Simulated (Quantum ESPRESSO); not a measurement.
# TaSeS (P1) in Quantum ESPRESSO: single point with WC

Aim: the single point of TaSeS with WC.

Everything below comes from runs of Quantum ESPRESSO 7.5. Logs are shortened: lines on timing, memory, paths and dates and some standing lists are left out, and cuts for length are marked.

## Step 1: The crystal as given

The typed cell holds 3 atoms: a = 3.344 Å, b = 3.325 Å, c = 6.542 Å, α = 87.78°, β = 92.81°, γ = 116.20°.

The cell comes from a database or a generator and needn't be the stable form of this composition.

## Step 2: Single point, WC

File pw.in:

```
&CONTROL
  calculation = 'scf'
  prefix = 'pwscf'
  outdir = './tmp'
  pseudo_dir = './pseudo'
  tprnfor = .true.
  tstress = .true.
  disk_io = 'low'
/
&SYSTEM
  ibrav = 0
  A = 3.34365452
  nat = 3
  ntyp = 3
  ecutwfc = 45
  ecutrho = 360
  nbnd = 19
  input_dft = 'wc'
  occupations = 'smearing'
  smearing = 'fd'
  degauss = 0.00999582
  tot_charge = 0.1
  nosym = .true.
/
&ELECTRONS
  conv_thr = 6d-10
  electron_maxstep = 120
  mixing_beta = 0.5
  diagonalization = 'cg'
/
ATOMIC_SPECIES
Ta   180.9479 ta_pbe_v1.uspp.F.UPF
Se    78.9710 se_pbe_v1.uspp.F.UPF
S     32.0600 s_pbe_v1.4.uspp.F.UPF
CELL_PARAMETERS alat
   0.9990762951    0.0347425726   -0.0252885247
  -0.4694501961    0.8764208391    0.0200847216
  -0.0471394844    0.0160151235    1.9559986239
ATOMIC_POSITIONS alat
Ta     0.0013794234    0.0018348693    0.0179923267
Se     0.4710373708    0.3263140666    1.4470577790
S      0.0100698158    0.5990296081    0.4857447152
K_POINTS automatic
9 9 4 0 0 0
```

File pp_density.in:

```
&INPUTPP
  prefix = 'pwscf'
  outdir = './tmp'
  filplot = 'density.dat'
  plot_num = 0
/
&PLOT
  nfile = 1
  filepp(1) = 'density.dat'
  iflag = 3
  output_format = 6
  fileout = 'density.cube'
/
```

File pp_potential.in:

```
&INPUTPP
  prefix = 'pwscf'
  outdir = './tmp'
  filplot = 'potential.dat'
  plot_num = 11
/
&PLOT
  nfile = 1
  filepp(1) = 'potential.dat'
  iflag = 3
  output_format = 6
  fileout = 'potential.cube'
/
```

Potentials or basis: GBRV 1.5 PBE.

Command:

```console
$ OMP_NUM_THREADS=1 pw.x -in pw.in > pw.out
$ OMP_NUM_THREADS=1 pp.x -in pp_density.in > pp_density.out
$ OMP_NUM_THREADS=1 pp.x -in pp_potential.in > pp_potential.out
```

pw.out:

```text
This program is part of the open-source Quantum ESPRESSO suite
     for quantum simulation of materials; please cite
         "P. Giannozzi et al., J. Phys.:Condens. Matter 21 395502 (2009);
         "P. Giannozzi et al., J. Phys.:Condens. Matter 29 465901 (2017);
         "P. Giannozzi et al., J. Chem. Phys. 152 154105 (2020);
     in publications or presentations arising from this work. More details at

     IMPORTANT: XC functional enforced from input :
     Exchange-correlation= WC
                           (   1   4  11   4   0   0   0)
     Any further DFT definition will be discarded
     Please, verify this is what you really want

     G-vector sticks info
     --------------------
     sticks:   dense  smooth     PW     G-vecs:    dense   smooth      PW
     Sum        1019     515    161                50697    17933    3229

     Using Slab Decomposition

     bravais-lattice index     =            0
     lattice parameter (alat)  =       6.3186  a.u.
     unit-cell volume          =     439.7995 (a.u.)^3
     number of atoms/cell      =            3
     number of atomic types    =            3
     number of electrons       =        24.90
     number of Kohn-Sham states=           19
     kinetic-energy cutoff     =      45.0000  Ry
     charge density cutoff     =     360.0000  Ry
     scf convergence threshold =      6.0E-10
     mixing beta               =       0.5000
     number of iterations used =            8  plain     mixing
     Exchange-correlation= WC
                           (   1   4  11   4   0   0   0)

     celldm(1)=   6.318591  celldm(2)=   0.000000  celldm(3)=   0.000000
     celldm(4)=   0.000000  celldm(5)=   0.000000  celldm(6)=   0.000000

     crystal axes: (cart. coord. in units of alat)
               a(1) = (   0.999076   0.034743  -0.025289 )
               a(2) = (  -0.469450   0.876421   0.020085 )
               a(3) = (  -0.047139   0.016015   1.955999 )

     reciprocal axes: (cart. coord. in units 2 pi/alat)
               b(1) = (  0.983118  0.526158  0.019385 )
               b(2) = ( -0.039212  1.120233 -0.010117 )
               b(3) = (  0.013113 -0.004700  0.511602 )

     PseudoPot. # 1 for Ta read from file:
     ta_pbe_v1.uspp.F.UPF
     Pseudo is Ultrasoft + core correction, Zval = 13.0
     Generated by new atomic code, or converted to UPF format
     Using radial grid of  921 points,  7 beta functions with:
                l(1) =   0
                l(2) =   0
                l(3) =   1
                l(4) =   1
                l(5) =   2
                l(6) =   2
                l(7) =   3
     Q(r) pseudized with  6 coefficients,  rinner =    1.300   1.300   1.300
                                                       1.300   1.300   1.300
                                                       1.300

     PseudoPot. # 2 for Se read from file:
     se_pbe_v1.uspp.F.UPF
     Pseudo is Ultrasoft + core correction, Zval =  6.0
     Generated by new atomic code, or converted to UPF format
     Using radial grid of  877 points,  6 beta functions with:
                l(1) =   0
                l(2) =   0
                l(3) =   1
                l(4) =   1
                l(5) =   2
                l(6) =   2
     Q(r) pseudized with  8 coefficients,  rinner =    1.300   1.300   1.300
                                                       1.300   1.300

     PseudoPot. # 3 for S  read from file:
     s_pbe_v1.4.uspp.F.UPF
     Pseudo is Ultrasoft + core correction, Zval =  6.0
     Generated by new atomic code, or converted to UPF format
     Using radial grid of  907 points,  6 beta functions with:
                l(1) =   0
                l(2) =   0
                l(3) =   1
                l(4) =   1
                l(5) =   2
                l(6) =   2
     Q(r) pseudized with  8 coefficients,  rinner =    1.300   1.300   1.300
                                                       1.300   1.300

     atomic species   valence    mass     pseudopotential
     Ta               13.00   180.94790     Ta( 1.00)
     Se                6.00    78.97100     Se( 1.00)
     S                 6.00    32.06000     S ( 1.00)

     No symmetry found

   Cartesian axes

     site n.     atom                  positions (alat units)
         1        Ta     tau(   1) = (   0.0013794   0.0018349   0.0179923  )
         2        Se     tau(   2) = (   0.4710374   0.3263141   1.4470578  )
         3        S      tau(   3) = (   0.0100698   0.5990296   0.4857447  )

     number of k points=   163  Fermi-Dirac smearing, width (Ry)=  0.0100

     Number of k-points >= 100: set verbosity='high' to print them.

     Dense  grid:    50697 G-vectors     FFT dimensions: (  40,  40,  75)

     Smooth grid:    17933 G-vectors     FFT dimensions: (  27,  27,  54)

     Initial potential from superposition of free atoms

     starting charge      24.9988, renormalised to      24.9000

     negative rho (up, down):  9.342E-02 0.000E+00
     Starting wfcs are   21 randomized atomic wfcs

     Self-consistent Calculation

     iteration #  1     ecut=    45.00 Ry     beta= 0.50
     CG style diagonalization
     ethr =  1.00E-02,  avg # of iterations =  2.9

     Threshold (ethr) on eigenvalues was too large:
     Diagonalizing with lowered threshold

     CG style diagonalization
     ethr =  3.78E-04,  avg # of iterations =  2.4

     negative rho (up, down):  9.570E-02 0.000E+00

     total energy              =    -209.50563866 Ry
     estimated scf accuracy    <       0.09548816 Ry

     iteration #  2     ecut=    45.00 Ry     beta= 0.50
     CG style diagonalization
     ethr =  3.83E-04,  avg # of iterations =  3.4

     negative rho (up, down):  9.689E-02 0.000E+00

     total energy              =    -209.52017242 Ry
     estimated scf accuracy    <       0.01148755 Ry

     iteration #  3     ecut=    45.00 Ry     beta= 0.50
     CG style diagonalization
     ethr =  4.61E-05,  avg # of iterations =  3.8

     negative rho (up, down):  9.748E-02 0.000E+00

     total energy              =    -209.52236629 Ry
     estimated scf accuracy    <       0.00683864 Ry

     iteration #  4     ecut=    45.00 Ry     beta= 0.50
     CG style diagonalization
     ethr =  2.75E-05,  avg # of iterations =  3.3

     negative rho (up, down):  9.804E-02 0.000E+00

     total energy              =    -209.52352651 Ry
     estimated scf accuracy    <       0.00091238 Ry

     iteration #  5     ecut=    45.00 Ry     beta= 0.50
     CG style diagonalization
     c_bands:  1 eigenvalues not converged
     ethr =  3.66E-06,  avg # of iterations =  3.7

     negative rho (up, down):  9.828E-02 0.000E+00

     total energy              =    -209.52357621 Ry
     estimated scf accuracy    <       0.00086351 Ry

     iteration #  6     ecut=    45.00 Ry     beta= 0.50
     CG style diagonalization
     ethr =  3.47E-06,  avg # of iterations =  3.2

     negative rho (up, down):  9.836E-02 0.000E+00

     total energy              =    -209.52372918 Ry
     estimated scf accuracy    <       0.00003775 Ry

     iteration #  7     ecut=    45.00 Ry     beta= 0.50
     CG style diagonalization
     ethr =  1.52E-07,  avg # of iterations =  4.7

     negative rho (up, down):  9.837E-02 0.000E+00

     total energy              =    -209.52376115 Ry
     estimated scf accuracy    <       0.00000126 Ry

     iteration #  8     ecut=    45.00 Ry     beta= 0.50
     CG style diagonalization
     ethr =  5.08E-09,  avg # of iterations =  6.6

     negative rho (up, down):  9.837E-02 0.000E+00

     total energy              =    -209.52376708 Ry
     estimated scf accuracy    <       0.00000016 Ry

     iteration #  9     ecut=    45.00 Ry     beta= 0.50
     CG style diagonalization
     ethr =  6.26E-10,  avg # of iterations =  4.5

     negative rho (up, down):  9.837E-02 0.000E+00

     total energy              =    -209.52376723 Ry
     estimated scf accuracy    <       0.00000002 Ry

     iteration # 10     ecut=    45.00 Ry     beta= 0.50
     CG style diagonalization
     ethr =  9.50E-11,  avg # of iterations =  4.8

     negative rho (up, down):  9.837E-02 0.000E+00

     total energy              =    -209.52376725 Ry
     estimated scf accuracy    <          1.1E-09 Ry

     iteration # 11     ecut=    45.00 Ry     beta= 0.50
     CG style diagonalization
     ethr =  4.31E-12,  avg # of iterations =  5.9

     negative rho (up, down):  9.837E-02 0.000E+00

     End of self-consistent calculation

     Number of k-points >= 100: set verbosity='high' to print the bands.

     the Fermi energy is     9.2531 ev

!    total energy              =    -209.52376725 Ry
     estimated scf accuracy    <          4.9E-11 Ry
     smearing contrib. (-TS)   =      -0.00646635 Ry
     internal energy E=F+TS    =    -209.51730090 Ry

     The total energy is F=E-TS. E is the sum of the following terms:
     one-electron contribution =     -72.08095319 Ry
     hartree contribution      =      44.69232410 Ry
     xc contribution           =     -79.97692906 Ry
     ewald contribution        =    -102.15174275 Ry

     convergence has been achieved in  11 iterations

     negative rho (up, down):  9.837E-02 0.000E+00

     Forces acting on atoms (cartesian axes, Ry/au):

     atom    1 type  1   force =    -0.00475373    0.00127955    0.01157078
     atom    2 type  2   force =    -0.02807145    0.01358433    0.00754364
     atom    3 type  3   force =     0.03282517   -0.01486389   -0.01911442

     Total force =     0.053398     Total SCF correction =     0.000024

     Computing stress (Cartesian axis) and pressure

     negative rho (up, down):  9.837E-02 0.000E+00
          total   stress  (Ry/bohr**3)                   (kbar)     P=      -58.06
  -0.00013084  -0.00042083   0.00043180          -19.25      -61.91       63.52
  -0.00042083  -0.00053445  -0.00019819          -61.91      -78.62      -29.16
   0.00043180  -0.00019819  -0.00051866           63.52      -29.16      -76.30

=------------------------------------------------------------------------------=
   JOB DONE.
=------------------------------------------------------------------------------=
```

Run time: 3.2 min. Hardware: 1 thread of Intel Xeon Platinum 8488C (Sapphire Rapids), shared host; peak memory 0.47 GiB.

Results:

```yaml
Free_energy: -2850.7161 eV
Pressure: -5.8 GPa
Largest_force: 1.049 eV/Å
Band_gap_on_the_k_mesh: none (metal or under the smearing width)
```

Forces in eV/Å, atoms in the order of the input:
```
Ta  -0.122  0.033  0.297
Se  -0.722  0.349  0.194
S    0.844 -0.382 -0.491
```

Caveat: the cell carries a net charge on a neutralising background, which shifts energy and pressure; the potentials were made for another functional, which shifts forces and pressure. The run has no spin-orbit coupling, so splittings on Ta are missing.
